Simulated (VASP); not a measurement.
From an unnamed-code input to VASP: LiHF2 (strained database structure)

Unnamed-code input

```yaml
crystal:
  lattice:
    - [2.4615909197, -1.4284334511, -0.250097174]
    - [2.4615909197, 1.4284334511, -0.250097174]
    - [-2.8490365447, 0.0, 4.5594952]
  atoms:
    - { symbol: Li, position: [0.0, 0.0, 0.0] }
    - { symbol: H, position: [0.0, 0.0, 0.5] }
    - { symbol: F, position: [0.1759753832, 0.1759753832, 0.7636120456] }
    - { symbol: F, position: [0.8240246168, 0.8240246168, 0.2363879544] }
kpoints:
  mp_grid: { grid: [10, 10, 6] }
  band_path:
    path:
      - [0.0, 0.0, 0.0]
      - [0.3459425524, -0.3459425524, 0.0]
      - [0.6540574476, 0.3459425524, -1.0]
      - [0.5, 0.5, -1.0]
      - [0.5, 0.5, -0.5]
      - [0.6918294223, 0.3081705777, -0.5]
      - [0.3081705777, -0.3081705777, 0.5]
      - [0.0, 0.0, 0.5]
      - [0.5, 0.0, 0.0]
      - [0.0, 0.072917, 0.369792]
    npoints: 1
hamiltonian:
  xc: pbe
scf:
  occupations: { method: fermi_dirac, width: 0.02 }
  n_extra_bands: 5
output:
  forces: true
  stress: true
  eigenvalues: true
```

Translate this input to VASP.



INCAR

```
IBRION = -1
NELM = 120
LREAL = .FALSE.
SIGMA = 0.02
ISIF = 2
EDIFF = 1E-7
GGA = PE
PREC = Accurate
ENCUT = 520
NSW = 0
LWAVE = .FALSE.
ISMEAR = -1
NBANDS = 17
LCHARG = .FALSE.
LASPH = .TRUE.
```

KPOINTS

```
KPOINTS created by Atomic Simulation Environment
0
Gamma
10 10 6
0 0 0
```

KPOINTS_OPT

```
special points
10
Reciprocal
0.0000000000 0.0000000000 0.0000000000 1
0.3459425524 -0.3459425524 0.0000000000 1
0.6540574476 0.3459425524 -1.0000000000 1
0.5000000000 0.5000000000 -1.0000000000 1
0.5000000000 0.5000000000 -0.5000000000 1
0.6918294223 0.3081705777 -0.5000000000 1
0.3081705777 -0.3081705777 0.5000000000 1
0.0000000000 0.0000000000 0.5000000000 1
0.5000000000 0.0000000000 0.0000000000 1
0.0000000000 0.0729170000 0.3697920000 1
```

POSCAR

```
Li H  F
 1.0000000000000000
     2.4615909196999999   -1.4284334511000001   -0.2500971740000000
     2.4615909196999999    1.4284334511000001   -0.2500971740000000
    -2.8490365447000001    0.0000000000000000    4.5594951999999997
 Li  H   F
   1   1   2
Cartesian
  0.0000000000000000  0.0000000000000000  0.0000000000000000
 -1.4245182723499998  0.0000000000000000  2.2797475999999999
 -1.3091998130710529  0.0000000000000000  3.3936635646604252
  3.3833451077710519 -0.0000000000000000  0.6656372873395755
```

VASP ran with the recommended PBE PAW datasets (18 valence electrons in the cell). Other inputs would serve too.

```csv
,unnamed code,VASP
gap between bands v and c,8.88 eV,8.85 eV
least direct gap,9.10 eV,9.08 eV
pressure,11.9 GPa,11.6 GPa
largest force,0.10 eV/Å,0.16 eV/Å
```

Datasets and cutoffs are each program's own. VASP's cell holds 18 valence electrons and the unnamed code's 18. The unnamed code's stress includes a Pulay correction; VASP's doesn't.

Cost: the PBE single point behind this (4 atoms in its input) needed 84 s of wall time on one MPI rank of Intel Xeon Platinum 8488C. Launch command: `mpirun -np 1 vasp_std`. The host was shared with other jobs, which can slow a run.
